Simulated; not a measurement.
**CaF2: strain and displacement**

```
Ca F
1.0
     0.00000    2.73125    2.73125
     2.73125    0.00000    2.73125
     2.73125    2.73125    0.00000
Ca F
1 2
Direct
  0.00000 0.00000 0.00000
  0.25000 0.25000 0.25000
  0.75000 0.75000 0.75000
```

Atoms are numbered in the order listed.

The cell is COD entry 5000222, as deposited and not checked against the literature; nothing was relaxed.

Method: DFT, PBE, all-electron LAPW, scalar-relativistic.

The runs use a Γ-centred 8×8×8 k mesh, Fermi–Dirac smearing of 0.02 eV, basis error target 1 meV/atom, no spin polarisation.

The unchanged cell is at 2.15 GPa.

Semilocal functionals give too small gaps.

x, y and z are the Cartesian axes of the cell as listed; fractional coordinates follow a strain, and an engineering shear is twice the off-diagonal strain component.

Task: With this change (equal xy, yz and zx engineering shear strains of -3 %), what becomes of the energy and stress and forces and gap?

Result: Energy change +5 meV/atom; stress change (xx, yy, zz, yz, xz, xy) 0.31, 0.31, 0.31, 1.34, 1.34, 1.34 GPa, compression positive; change of the force on F3 (-0.096, -0.096, -0.096) eV/Å; gap on the k mesh 7.29 → 7.30 eV.

Task: With this change (equal xy, yz and zx engineering shear strains of -1 %), what becomes of the energy and stress and forces and gap?

Result: Energy change under 1 meV/atom; stress change (xx, yy, zz, yz, xz, xy) 0.03, 0.03, 0.03, 0.40, 0.40, 0.40 GPa, compression positive; change of the force on F3 (-0.027, -0.027, -0.027) eV/Å; gap on the k mesh 7.29 → 7.29 eV.

With equal xy, yz and zx engineering shear strains of +2 %: energy change +2 meV/atom; stress change (xx, yy, zz, yz, xz, xy) 0.12, 0.12, 0.12, -0.69, -0.69, -0.69 GPa, compression positive; change of the force on F2 (-0.043, -0.043, -0.043) eV/Å; gap on the k mesh 7.29 → 7.29 eV.

Task: With this change (equal xy, yz and zx engineering shear strains of -2 %), what becomes of the energy and stress and forces and gap?

Result: Energy change +2 meV/atom; stress change (xx, yy, zz, yz, xz, xy) 0.13, 0.13, 0.13, 0.84, 0.84, 0.84 GPa, compression positive; change of the force on F2 (0.059, 0.059, 0.059) eV/Å; gap on the k mesh 7.29 → 7.29 eV.

Task: With this change (equal xy, yz and zx engineering shear strains of +1 %), what becomes of the energy and stress and forces and gap?

Result: Energy change under 1 meV/atom; stress change (xx, yy, zz, yz, xz, xy) 0.03, 0.03, 0.03, -0.36, -0.36, -0.36 GPa, compression positive; change of the force on F2 (-0.023, -0.023, -0.023) eV/Å; gap on the k mesh 7.29 → 7.29 eV.

With equal xy, yz and zx engineering shear strains of +3 %: energy change +4 meV/atom; stress change (xx, yy, zz, yz, xz, xy) 0.27, 0.27, 0.27, -1.00, -1.00, -1.00 GPa, compression positive; change of the force on F2 (-0.060, -0.060, -0.060) eV/Å; gap on the k mesh 7.29 → 7.30 eV.

Cost: 7 timed runs behind this (inputs of 3 atoms) took 8.8 to 16 s of wall time each (median 14 s), on one thread of Arm Neoverse V2 or Intel Xeon 6975P-C (Granite Rapids). Launch command: `dft run input.yaml --threads 1 --pin off --max-ram 4096MiB --backend cpu --events-out ev --progress --plain --runs-dir out`. The hosts were shared, and the program was a development build.
